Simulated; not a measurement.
# Pt₃Ge: a fit and a missing row

Pt₃Ge, C2/m, a = 7.834 Å, b = 7.825 Å, c = 5.474 Å, β = 134.0°. The structure is a Materials Project entry; whether it is the stable form wasn't checked. The program: PBEsol, PAW, 420 eV, Γ-centred 8×8×10 mesh on 8 atoms, Gaussian smearing 0.10 eV; no spin polarisation. Shape and atoms are relaxed at each volume; pressure is positive in compression.

| V (Å³/atom) | P (GPa) |
| --- | --- |
| 13.266 | 41.05 |
| 13.718 | 27.65 |
| 14.170 | 16.64 |
| 14.623 | 7.53 |
| 15.075 | 0.00 |
| 15.527 | -6.19 |
| 15.979 | ? |
| 16.582 | -16.62 |

Task: Take V0 = 15.075 Å³/atom, fit the third-order Birch–Murnaghan form to the other rows, and predict the missing pressure.

Result: With the Eulerian strain f = ½[(V0/V)^(2/3) − 1] and y = P/[3f(1 + 2f)^(5/2)], the form is the line y = B0 + 1.5 B0 (B0′ − 4) f. Rows (f, y): 0.04448, 248.6; 0.03245, 242.7; 0.02107, 237.4; 0.01025, 232.8; -0.00975, 222.3; -0.03077, 211.0. Means f = 0.01129, y = 232.47; Σ(Δf)² = 0.003858, ΣΔfΔy = 1.917; the slope is their ratio. y = 226.9 + 496.8 f GPa, so B0 = 226.9 GPa and B0′ = 4 + 2 × (496.8)/(3 × 226.9) = 5.46. At V = 15.979, f = -0.01904, y = 217.44 and P = -11.27 GPa. The run gave -11.28 GPa, so the fit is 0.01 GPa too high, within the rms miss on the fitted rows (0.04 GPa).

Spin–orbit coupling is left out, which can shift energies with elements as heavy as these.

Cost: 7 of the runs behind this (PBEsol fixed-volume relaxation; inputs of 8 atoms) took 86 s to 2.2 min of wall time each (median 1.9 min), on 2 threads of AMD EPYC 9R45 (Zen 5). Launch command: `dft run input.yaml --threads 2 --pin off --max-ram 5120MiB --backend cpu --events-out ev --progress --plain --runs-dir out`. The hosts were shared, and the program was a development build.
